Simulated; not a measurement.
# Yb2AlSi2 (P4/mbm): the equilibrium volume, part 2 of 2

At what volume is Yb2AlSi2 (P4/mbm) free of pressure?

DFT PBE, scalar-relativistic, plane waves, PAW. Earlier steps stand in the parts before.

## 3. Relaxing cell and atoms

Input file input.yaml:

```yaml
crystal:
  lattice:
    - [6.78747477, 0.0, 0.0]
    - [0.0, 6.78747477, 0.0]
    - [0.0, 0.0, 4.24003967]
  atoms:
    - { symbol: Yb, position: [0.17689, 0.67689, 0.5] }
    - { symbol: Yb, position: [0.32311, 0.17689, 0.5] }
    - { symbol: Yb, position: [0.82311, 0.32311, 0.5] }
    - { symbol: Yb, position: [0.67689, 0.82311, 0.5] }
    - { symbol: Al, position: [0.0, 0.0, 0.0] }
    - { symbol: Al, position: [0.5, 0.5, 0.0] }
    - { symbol: Si, position: [0.376, 0.876, 0.0] }
    - { symbol: Si, position: [0.124, 0.376, 0.0] }
    - { symbol: Si, position: [0.624, 0.124, 0.0] }
    - { symbol: Si, position: [0.876, 0.624, 0.0] }
basis:
  ecutwfc: 420
kpoints:
  mp_grid: { grid: [6, 6, 8] }
hamiltonian:
  xc: pbe
scf:
  occupations: { method: gaussian, width: 0.05 }
output:
  forces: true
  stress: true
  eigenvalues: true
relax:
  adjacent_minimum: "off"
  f_tol: 0.005
  max_steps: 80
  cell: { stress_tol: 0.05 }
```

On the command line:

```bash
$ dft run input.yaml --threads 8 --pin off --max-ram 14336MiB --backend cpu --events-out ev --progress --plain --runs-dir out
```

Log:

```text
Warning: RAYON_NUM_THREADS=8 ignored (pool sized by the plan → 8); use --threads N
Engine: dft, aarch64-unknown-linux-gnu
Pseudopotentials: kind: paw
Pseudopotential: Yb, paw, valence charge 24, recommended cutoff 420 eV (normal), Yb.paw
Pseudopotential: Al, paw, valence charge 3, recommended cutoff 420 eV (normal), Al.paw
Pseudopotential: Si, paw, valence charge 4, recommended cutoff 420 eV (normal), Si.paw
Functional definition: PBE
  parameter kappa = 0.804
  parameter beta = 0.06672455060314922
  exchange = pbe_x(kappa = kappa, mu = beta*pi^2/3)
  correlation = pbe_c(beta = beta)
Crystal: 10 atoms, lattice volume = 195.338 Å³
Basis set: ecut = 420 eV, 3811 PW (Γ), exchange–correlation on 96×96×60 points (8 copies of the dense FFT grid, shifted against one another)
Bands: 71, of which v1, the nominal top of the filled ones, is band 59 counted from 1 (58 counted from 0)
Symmetry: 16 space group operations
Space group: P4/mbm (ITA 127), of the structure as read, at distance tolerance 5.8e-5 Å
k-points: 50 of 288
Non-local potential: Yb, projectors of the file, l = 0: 3, l = 1: 2, l = 2: 2, l = 3: 3
Non-local potential: Al, projectors of the file, l = 0: 2, l = 1: 2, l = 2: 1
Non-local potential: Si, projectors of the file, l = 0: 2, l = 1: 2, l = 2: 2
PAW form: soft (Blöchl's): semilocal exchange-correlation on the pseudo side does not see the compensation charge
PAW one-centre angular grid: Yb, 590 points (default); XC on 64 Gauss nodes
PAW one-centre angular grid: Al, 110 points (default); XC on 64 Gauss nodes
PAW one-centre angular grid: Si, 110 points (default); XC on 64 Gauss nodes
Initial density: superposition of atomic densities (neutral atoms: chi_scale 0, normalization atom), corrected by the library's trained network
Initial wavefunctions: pseudopotential atomic-orbital guess
Functional: x = pbe(κ = 0.804, μ = 0.2195149727645171), c = pbe(β = 0.06672455060314922)
SCF iter   1: F=—  HF=-58803.972735 eV  |F-HF|=—  |Δ(HF+E_count)|=         —  Δρ=1.38e-2  dr2=3.40e-1  ethr=1.77e-3  ⟨swp⟩=7.8  Hψ=16125  notcnv=0  defer=35
preconditioner: auto → Kerker (q_TF=auto, 2.508 Å⁻¹)  [metal: Δε(μ)=0.003 eV  Ē_g=8.905 eV  σ=0.050 eV  W_gap=0.03  n_scr=46 (ndim 8)  ℏωp=27.9 eV  f_vac=0.000  D(μ)=11.82/eV (n_scr^D=128)]
SCF iter   2: F=—  HF=-58803.947955 eV  |F-HF|=—  |Δ(HF+E_count)|=   2.48e-2  Δρ=4.51e-3  dr2=4.07e-2  ethr=2.88e-4  ⟨swp⟩=2.0  Hψ=7333  notcnv=0  defer=211
SCF iter   3: F=—  HF=-58803.944839 eV  |F-HF|=—  |Δ(HF+E_count)|=   3.12e-3  Δρ=1.64e-3  dr2=7.21e-3  ethr=3.45e-5  ⟨swp⟩=1.1  Hψ=3288  notcnv=0  defer=231
SCF iter   4: F=—  HF=-58803.944095 eV  |F-HF|=—  |Δ(HF+E_count)|=   7.44e-4  Δρ=2.47e-4  dr2=5.19e-5  ethr=6.11e-6  ⟨swp⟩=2.0  Hψ=5262  notcnv=0  defer=231
SCF iter   5: F=—  HF=-58803.944227 eV  |F-HF|=—  |Δ(HF+E_count)|=   1.32e-4  Δρ=1.80e-4  dr2=3.86e-5  ethr=4.40e-8  ⟨swp⟩=3.1  Hψ=6838  notcnv=0  defer=231
SCF iter   6: F=—  HF=-58803.944196 eV  |F-HF|=—  |Δ(HF+E_count)|=   3.13e-5  Δρ=7.97e-5  dr2=1.63e-5  ethr=3.27e-8  ⟨swp⟩=2.0  Hψ=6148  notcnv=0  defer=231
SCF iter   7: F=—  HF=-58803.944328 eV  |F-HF|=—  |Δ(HF+E_count)|=   1.32e-4  Δρ=1.32e-5  dr2=3.24e-7  ethr=1.38e-8  ⟨swp⟩=2.6  Hψ=6258  notcnv=0  defer=231
SCF iter   8: F=-58803.944328 eV  HF=-58803.944328 eV  |F-HF|=2.70e-8  |Δ(HF+E_count)|=   6.39e-8  Δρ=3.82e-6  dr2=3.57e-8  ethr=8.47e-11  ⟨swp⟩=13.2  Hψ=24254  notcnv=0
SCF 1 converged in 8 iterations: F = -58803.944328 eV  dr2 = 3.57e-8
relax step   1: F+E_penalty+E_count = -58803.94432810 eV  Δ(F+E_penalty+E_count) = +0.000e0 eV  max|allowed force component| = 9.410e-2 eV/Å  Δτ_max = 0.0000 Å  P = +2.499 GPa  Ω = 195.338 Å³  (8 SCF iters, dr2 threshold 1.00e-7 eV, accepted)
Crystal: 10 atoms, lattice volume = 206.118 Å³
Basis set: ecut = 420 eV, 4043 PW (Γ), exchange–correlation on 96×96×60 points (8 copies of the dense FFT grid, shifted against one another)
Initial density: handed on by an earlier stage of this run
Initial wavefunctions: those handed on with the density
iter 1 solved again at ethr=9.64e-4 eV; its pass at ethr=3.10e-3 eV (dr2=1.14e0 eV) is discarded
SCF iter   1: F=—  HF=-58804.098083 eV  |F-HF|=—  |Δ(HF+E_count)|=         —  Δρ=2.54e-2  dr2=1.14e0  ethr=9.64e-4  ⟨swp⟩=2.3  Hψ=23142  notcnv=0
preconditioner: auto → Kerker (q_TF=auto, 2.486 Å⁻¹)  [metal: Δε(μ)=0.009 eV  Ē_g=8.882 eV  σ=0.050 eV  W_gap=0.10  n_scr=46 (ndim 8)  ℏωp=27.1 eV  f_vac=0.000  D(μ)=8.64/eV (n_scr^D=66)]
SCF iter   2: F=—  HF=-58803.982124 eV  |F-HF|=—  |Δ(HF+E_count)|=   1.16e-1  Δρ=9.25e-3  dr2=1.57e-1  ethr=9.63e-4  ⟨swp⟩=2.2  Hψ=4092  notcnv=0
SCF iter   3: F=—  HF=-58803.978257 eV  |F-HF|=—  |Δ(HF+E_count)|=   3.87e-3  Δρ=1.84e-3  dr2=4.90e-3  ethr=1.33e-4  ⟨swp⟩=2.4  Hψ=5935  notcnv=0  defer=44
SCF iter   4: F=—  HF=-58803.977253 eV  |F-HF|=—  |Δ(HF+E_count)|=   1.00e-3  Δρ=2.02e-3  dr2=8.46e-3  ethr=4.16e-6  ⟨swp⟩=3.0  Hψ=8491  notcnv=0  defer=44
SCF iter   5: F=—  HF=-58803.976309 eV  |F-HF|=—  |Δ(HF+E_count)|=   9.44e-4  Δρ=2.77e-4  dr2=1.92e-4  ethr=4.16e-6  ⟨swp⟩=2.1  Hψ=4952  notcnv=0  defer=44
SCF iter   6: F=—  HF=-58803.976536 eV  |F-HF|=—  |Δ(HF+E_count)|=   2.27e-4  Δρ=8.22e-4  dr2=1.02e-3  ethr=1.63e-7  ⟨swp⟩=3.1  Hψ=8726  notcnv=0  defer=44
SCF iter   7: F=—  HF=-58803.976478 eV  |F-HF|=—  |Δ(HF+E_count)|=   5.85e-5  Δρ=4.03e-4  dr2=2.46e-4  ethr=1.63e-7  ⟨swp⟩=2.2  Hψ=5492  notcnv=0  defer=44
SCF iter   8: F=—  HF=-58803.976432 eV  |F-HF|=—  |Δ(HF+E_count)|=   4.59e-5  Δρ=5.85e-5  dr2=5.12e-6  ethr=1.63e-7  ⟨swp⟩=2.0  Hψ=4678  notcnv=0  defer=44
SCF iter   9: F=-58803.976430 eV  HF=-58803.976431 eV  |F-HF|=1.28e-7  |Δ(HF+E_count)|=   1.34e-6  Δρ=1.17e-5  dr2=2.53e-7  ethr=8.47e-10  ⟨swp⟩=15.7  Hψ=28922  notcnv=0
SCF 2 converged in 9 iterations: F = -58803.976430 eV  dr2 = 2.53e-7
relax step   2: F+E_penalty+E_count = -58803.97643050 eV  Δ(F+E_penalty+E_count) = -3.210e-2 eV  max|allowed force component| = 1.407e-1 eV/Å  Δτ_max = 0.0369 Å  P = -1.413 GPa  Ω = 206.118 Å³  energy of the carried Pulay correction = -2.281e-3 eV  (9 SCF iters, dr2 threshold 1.00e-6 eV, accepted)
Crystal: 10 atoms, lattice volume = 202.196 Å³
Basis set: ecut = 420 eV, 3995 PW (Γ), exchange–correlation on 96×96×60 points (8 copies of the dense FFT grid, shifted against one another)
iter 1 solved again at ethr=1.66e-4 eV; its pass at ethr=3.10e-3 eV (dr2=1.96e-1 eV) is discarded
SCF iter   1: F=—  HF=-58804.031589 eV  |F-HF|=—  |Δ(HF+E_count)|=         —  Δρ=1.04e-2  dr2=1.90e-1  ethr=1.66e-4  ⟨swp⟩=3.0  Hψ=21031  notcnv=0
preconditioner: auto → Kerker (q_TF=auto, 2.494 Å⁻¹)  [metal: Δε(μ)=0.002 eV  Ē_g=8.726 eV  σ=0.050 eV  W_gap=0.02  n_scr=46 (ndim 8)  ℏωp=27.4 eV  f_vac=0.000  D(μ)=14.80/eV (n_scr^D=176)]
SCF iter   2: F=—  HF=-58804.017887 eV  |F-HF|=—  |Δ(HF+E_count)|=   1.37e-2  Δρ=4.73e-3  dr2=4.05e-2  ethr=1.61e-4  ⟨swp⟩=2.0  Hψ=3801  notcnv=0
SCF iter   3: F=—  HF=-58804.015550 eV  |F-HF|=—  |Δ(HF+E_count)|=   2.34e-3  Δρ=3.66e-4  dr2=5.43e-4  ethr=3.43e-5  ⟨swp⟩=2.0  Hψ=5857  notcnv=0
SCF iter   4: F=—  HF=-58804.015508 eV  |F-HF|=—  |Δ(HF+E_count)|=   4.24e-5  Δρ=2.20e-4  dr2=1.59e-4  ethr=4.61e-7  ⟨swp⟩=2.3  Hψ=7077  notcnv=0
SCF iter   5: F=—  HF=-58804.015518 eV  |F-HF|=—  |Δ(HF+E_count)|=   9.58e-6  Δρ=9.04e-5  dr2=1.34e-5  ethr=1.35e-7  ⟨swp⟩=2.5  Hψ=6504  notcnv=0
SCF iter   6: F=—  HF=-58804.015517 eV  |F-HF|=—  |Δ(HF+E_count)|=   1.19e-6  Δρ=8.71e-5  dr2=1.07e-5  ethr=1.13e-8  ⟨swp⟩=2.3  Hψ=6772  notcnv=0
SCF iter   7: F=-58804.015515 eV  HF=-58804.015515 eV  |F-HF|=1.57e-7  |Δ(HF+E_count)|=   1.14e-6  Δρ=9.26e-6  dr2=1.63e-7  ethr=8.47e-10  ⟨swp⟩=9.4  Hψ=23735  notcnv=0
SCF 3 converged in 7 iterations: F = -58804.015515 eV  dr2 = 1.63e-7
relax step   3: F+E_penalty+E_count = -58804.01551522 eV  Δ(F+E_penalty+E_count) = -3.908e-2 eV  max|allowed force component| = 1.294e-2 eV/Å  Δτ_max = 0.0247 Å  P = -0.129 GPa  Ω = 202.196 Å³  energy of the carried Pulay correction = -1.466e-3 eV  (7 SCF iters, dr2 threshold 1.00e-6 eV, accepted)
[... 11 lines left out ...]
relax step   4: F+E_penalty+E_count = -58804.01585741 eV  Δ(F+E_penalty+E_count) = -3.422e-4 eV  max|allowed force component| = 5.312e-3 eV/Å  Δτ_max = 0.0018 Å  P = +0.033 GPa  Ω = 201.715 Å³  energy of the carried Pulay correction = -1.365e-3 eV  (7 SCF iters, dr2 threshold 7.38e-8 eV, accepted)
[... 11 lines left out ...]
relax step   5: F+E_penalty+E_count = -58804.01585189 eV  Δ(F+E_penalty+E_count) = +5.515e-6 eV  max|allowed force component| = 2.094e-3 eV/Å  Δτ_max = 0.0005 Å  P = -0.007 GPa  Ω = 201.814 Å³  energy of the carried Pulay correction = -1.385e-3 eV  (7 SCF iters, dr2 threshold 1.76e-9 eV, accepted)
Initial wavefunctions: pseudopotential atomic-orbital guess (no wavefunctions were taken with the density)
iter 1 solved again at ethr=2.04e-6 eV; its pass at ethr=3.10e-3 eV (dr2=2.40e-3 eV) is discarded
SCF iter   1: F=—  HF=-58804.017368 eV  |F-HF|=—  |Δ(HF+E_count)|=         —  Δρ=2.88e-5  dr2=2.25e-7  ethr=2.04e-6  ⟨swp⟩=3.2  Hψ=26740  notcnv=0
eigensolver tolerance schedule: the retry pair's looser diagonalisation over-reported the residual by 10676.55 of it (diagonalisation noise at an unbounded share of the residual, at the tolerance the schedule requests for it); recorded, not acted on — ethr = c·dr2/N_el stays at c = 1.0e-1
preconditioner: auto → Kerker (q_TF=auto, 2.495 Å⁻¹)  [metal: Δε(μ)=0.004 eV  Ē_g=8.779 eV  σ=0.050 eV  W_gap=0.04  n_scr=46 (ndim 8)  ℏωp=27.4 eV  f_vac=0.000  D(μ)=13.11/eV (n_scr^D=144)]
SCF iter   2: F=—  HF=-58804.017529 eV  |F-HF|=—  |Δ(HF+E_count)|=   1.61e-4  Δρ=2.03e-5  dr2=3.81e-7  ethr=1.91e-10  ⟨swp⟩=4.0  Hψ=11412  notcnv=0
SCF iter   3: F=—  HF=-58804.017529 eV  |F-HF|=—  |Δ(HF+E_count)|=   2.93e-7  Δρ=5.18e-6  dr2=6.04e-8  ethr=1.91e-10  ⟨swp⟩=2.0  Hψ=6314  notcnv=0
SCF iter   4: F=—  HF=-58804.017529 eV  |F-HF|=—  |Δ(HF+E_count)|=   2.41e-8  Δρ=1.72e-6  dr2=5.01e-9  ethr=5.11e-11  ⟨swp⟩=2.0  Hψ=6493  notcnv=0
SCF iter   5: F=—  HF=-58804.017529 eV  |F-HF|=—  |Δ(HF+E_count)|=  5.02e-10  Δρ=7.17e-7  dr2=2.95e-10  ethr=4.25e-12  ⟨swp⟩=2.0  Hψ=5722  notcnv=0
SCF iter   6: F=-58804.017529 eV  HF=-58804.017529 eV  |F-HF|=2.18e-11  |Δ(HF+E_count)|=  5.53e-10  Δρ=2.16e-7  dr2=5.61e-11  ethr=1.00e-12  ⟨swp⟩=6.5  Hψ=18893  notcnv=0
SCF 6 converged in 6 iterations: F = -58804.017529 eV  dr2 = 5.61e-11
relax step   6: F+E_penalty+E_count = -58804.01752942 eV  Δ(F+E_penalty+E_count) = -1.678e-3 eV  max|allowed force component| = 2.136e-3 eV/Å  Δτ_max = 0.0000 Å  P = +0.004 GPa  Ω = 201.814 Å³  stress off target by 1.90e-2 GPa  SCF on the basis re-selected at this cell (its energy is not comparable with the rows above)  (6 SCF iters)
basis re-selected at this cell: Δ(F+E_penalty+E_count) = -1.678e-3 eV, ΔP = +0.011 GPa vs the last step (what re-selecting the basis moved, of the pressure what is left beyond the Pulay correction that the steps carried, after the strain that the cell walked since its last selection, with what the two solves' SCF thresholds leave and, on support functions, any second-order correction that the steps lacked; it is no measure of the basis error at this ecutwfc). This SCF's stress stands 1.90e-2 GPa from its target on what of the cell is left free (relax.cell.stress_tol is 5.00e-2 GPa) and its largest allowed force component is 2.14e-3 eV/Å (relax.f_tol is 5.00e-3 eV/Å): within both
SCF converged after 6 iterations
Free energy (F): -58804.017529 eV
Harris-Foulkes:  -58804.017529 eV  (|F-HF|=2.18e-11)
Internal energy: -58804.001149 eV  (E = F + TS)
E sigma→0 (E₀):  -58804.009339 eV
Entropy (-TS):   -0.016380 eV (-1.638 meV/atom)
Fermi energy:    11.530629 eV
--- Per-component energies (eV) ---
  E_band       = 252.677516
  E_kinetic    = 1657.217478
  E_local      = -26564.803440  (includes V_loc(G=0)·N_el)
  E_nonlocal   = 2265.761819
  E_hartree    = 11737.478032
  E_xc         = -970.036177
  E_vxc        = -1080.452848  (∫ρ·V_xc dr)
  E_paw        = -32369.680669  (= ΣΔE_a)
  E_vpaw       = 499.997888  (= ΣTr[D̂ρ^β])
  E_aug_tail   = 0.000032  (compensation charges beyond the density's cutoff)
  E_ewald      = -14559.938224
  E_smearing   = -0.016380  (= −TS)
  E_closure    = 0.000000  (closes the sum)
  Σ components = -58804.017529   (vs F -58804.017529, Δ=0.00e0)
--- Forces (eV/Å), atoms counted from 1 ---
  atom   1  Yb    -0.00004934    -0.00004934     0.00000000
  atom   2  Yb     0.00004934    -0.00004934     0.00000000
  atom   3  Yb     0.00004934     0.00004934     0.00000000
  atom   4  Yb    -0.00004934     0.00004934     0.00000000
  atom   5  Al    -0.00000000     0.00000000     0.00000000
  atom   6  Al     0.00000000    -0.00000000     0.00000000
  atom   7  Si     0.00213596     0.00213596     0.00000000
  atom   8  Si    -0.00213596     0.00213596     0.00000000
  atom   9  Si    -0.00213596    -0.00213596     0.00000000
  atom  10  Si     0.00213596    -0.00213596     0.00000000
  max |Σ_I F_I| component: 3.73e-17 eV/Å
--- Stress (GPa, compression-positive) ---
       -0.003845       0.000000       0.000000
        0.000000      -0.003845       0.000000
        0.000000       0.000000       0.018956
  P = ⅓ Tr σ = 0.0038 GPa (0.038 kbar)
--- Band table (eV; the first three rows and the last of 50) ---
  k-point 0: bands = ["-39.5782", "-39.5586", "-39.5586", "-39.5584", "-12.1366", "-11.9771", "-11.9575", "-11.9575", "-11.9566", "-11.8888", "-11.8888", "-11.8839", "-11.8591", "-11.7187", "-11.6802", "-11.6802", "1.2117", "3.2229", "4.6047", "4.6047", "5.8739", "7.0025", "7.9792", "7.9792", "8.2779", "9.2624", "10.0173", "10.6434", "10.7607", "10.7607", "11.0281", "11.1441", "11.1441", "11.1473", "11.1518", "11.1765", "11.1799", "11.1868", "11.1972", "11.1972", "11.1981", "11.2002", "11.2235", "11.2235", "11.2388", "11.2411", "11.2451", "11.2642", "11.2642", "11.2683", "11.2683", "11.2833", "11.2968", "11.2968", "11.2979", "11.4418", "11.5674", "11.6311", "11.6311", "12.0513", "12.3757", "12.3757", "12.7131", "13.3452", "13.9891", "14.5302", "15.0675", "15.0675", "15.4088", "15.8134", "15.8134"]
  k-point 1: bands = ["-39.5781", "-39.5585", "-39.5585", "-39.5583", "-12.1344", "-11.9759", "-11.9673", "-11.9562", "-11.9562", "-11.8963", "-11.8963", "-11.8911", "-11.8581", "-11.7182", "-11.6797", "-11.6797", "1.3365", "3.1963", "4.6737", "4.6737", "5.8613", "7.0179", "7.9895", "7.9895", "8.3361", "9.0325", "9.3721", "10.6435", "10.6435", "10.9515", "11.0701", "11.0851", "11.1284", "11.1486", "11.1486", "11.1641", "11.1828", "11.2001", "11.2007", "11.2013", "11.2013", "11.2161", "11.2205", "11.2205", "11.2366", "11.2427", "11.2488", "11.2593", "11.2593", "11.2676", "11.2676", "11.2870", "11.2919", "11.2971", "11.2971", "11.4376", "11.4792", "11.4792", "11.8536", "12.1291", "12.3271", "12.7157", "12.7157", "13.9856", "14.1122", "14.8374", "14.8374", "14.9964", "15.2884", "15.2884", "15.5798"]
  k-point 2: bands = ["-39.5779", "-39.5583", "-39.5583", "-39.5581", "-12.1289", "-11.9929", "-11.9730", "-11.9533", "-11.9533", "-11.9142", "-11.9142", "-11.9085", "-11.8559", "-11.7170", "-11.6784", "-11.6784", "1.6723", "3.1284", "4.8385", "4.8385", "5.8294", "7.0328", "7.8443", "8.0627", "8.0627", "8.5668", "9.5696", "10.3093", "10.3093", "10.8249", "10.8745", "11.0966", "11.1266", "11.1554", "11.1554", "11.1711", "11.1759", "11.1968", "11.2031", "11.2031", "11.2113", "11.2265", "11.2265", "11.2354", "11.2395", "11.2458", "11.2458", "11.2474", "11.2559", "11.2647", "11.2647", "11.2737", "11.2946", "11.2946", "11.2998", "11.3467", "11.3490", "11.3490", "11.5724", "12.3359", "13.2263", "13.2841", "13.2841", "14.1515", "14.1515", "14.1959", "14.3891", "14.8633", "14.8633", "15.1293", "15.6447"]
  k-point 49: bands = ["-39.5676", "-39.5676", "-39.5580", "-39.5580", "-11.9886", "-11.9886", "-11.9796", "-11.9796", "-11.9410", "-11.9410", "-11.9196", "-11.9196", "-11.8373", "-11.8373", "-11.7144", "-11.7144", "2.7978", "2.7978", "4.1460", "4.1460", "7.9339", "7.9339", "8.4624", "8.4624", "8.7181", "8.7181", "8.8549", "8.8549", "9.1868", "9.1868", "10.7307", "10.7307", "11.0886", "11.0886", "11.1502", "11.1502", "11.1822", "11.1822", "11.2102", "11.2102", "11.2320", "11.2320", "11.2413", "11.2413", "11.2439", "11.2439", "11.2623", "11.2623", "11.2761", "11.2761", "11.2831", "11.2831", "11.2882", "11.2882", "11.3163", "11.3163", "11.3209", "11.3209", "11.3499", "11.3499", "12.2440", "12.2440", "14.1019", "14.1019", "14.1987", "14.1987", "14.4167", "14.4167", "15.6084", "15.6084", "15.7685"]
--- Relaxed structure (5 steps of the walk, 5 accepted, 1 SCFs on fresh bases) ---
  F+E_penalty+E_count = -58804.01752942 eV   max|allowed force component| = 2.136e-3 eV/Å   (the final SCF, on the basis selected at the relaxed cell)
  cell:  # Å, volume = 201.8144 Å³
    - [6.811252548005384, 4.6467275813534125e-34, 0.0]
    - [4.6467275813534125e-34, 6.811252548005384, 0.0]
    - [0.0, 0.0, 4.350089331299167]
  atoms:
    - { symbol: Yb, position: [0.17546140297912294, 0.6754614029791229, 0.5] }
    - { symbol: Yb, position: [0.32453859702087706, 0.17546140297912294, 0.5] }
    - { symbol: Yb, position: [0.824538597020877, 0.32453859702087706, 0.5] }
    - { symbol: Yb, position: [0.6754614029791229, 0.824538597020877, 0.5] }
    - { symbol: Al, position: [1.7011854228919124e-19, 9.743878948019374e-20, 0.0] }
    - { symbol: Al, position: [0.5, 0.5, 0.0] }
    - { symbol: Si, position: [0.376089984734972, 0.8760899847349719, 0.0] }
    - { symbol: Si, position: [0.123910015265028, 0.376089984734972, 0.0] }
    - { symbol: Si, position: [0.6239100152650279, 0.123910015265028, 0.0] }
    - { symbol: Si, position: [0.8760899847349719, 0.6239100152650279, 0.0] }
```

Wall time 44 s (8 threads of Arm Neoverse V2, shared host); peak memory 1.3 GiB.

Step by step:

| step | energy from step 1 (meV/atom) | largest force component (eV/Å) | pressure (GPa) | volume (Å³/atom) |
| --- | --- | --- | --- | --- |
| 1 | 0.0 | 0.094 | 2.50 | 19.534 |
| 2 | -3.2 | 0.141 | -1.41 | 20.612 |
| 3 | -7.1 | 0.013 | -0.13 | 20.220 |
| 4 | -7.2 | 0.005 | 0.03 | 20.172 |
| 5 | -7.2 | 0.002 | -0.01 | 20.181 |
| 6 | -7.3 | 0.002 | 0.00 | 20.181 |

Step 1 is the start. Step 6 repeats the geometry before it on a plane-wave basis chosen anew for the final cell, which shifts the energy by -0.2 meV/atom.

This gives: volume 20.181 Å³/atom, pressure 0.00 GPa, a metal on this mesh.

## 4. The cell, before and after

How the cell compares, before and after:

| cell as typed | before | after | change |
| --- | --- | --- | --- |
| a (Å) | 6.787 | 6.811 | +0.4 % |
| b (Å) | 6.787 | 6.811 | +0.4 % |
| c (Å) | 4.240 | 4.350 | +2.6 % |
| volume (Å³/atom) | 19.534 | 20.181 | +3.3 % |
| shortest distance (Å) | 2.381 | 2.387 | +0.3 % |
| space group | P4/mbm | P4/mbm | same |

## 5. Results

What follows sums up all 2 parts. Changes of volume or cell count from the first structure of part 1.

| quantity | value |
| --- | --- |
| volume | 20.181 Å³/atom |
| pressure | 0.00 GPa |
| conventional cell | a = 6.811 Å, b = 6.811 Å, c = 4.350 Å, α = 90.00°, β = 90.00°, γ = 90.00° |
| gap on the mesh | none (metal) |

What this shows: Over the 2 runs shown the cell moved from 19.53 to 20.18 Å³/atom, a change of +3.3 %, where the pressure is zero within 0.01 GPa. Spin polarisation wasn't allowed in this run. No U acts on the 4f shell, so its levels can lie too near the Fermi level. Spin–orbit coupling is left out, though the cell holds Yb; it splits the 4f levels.
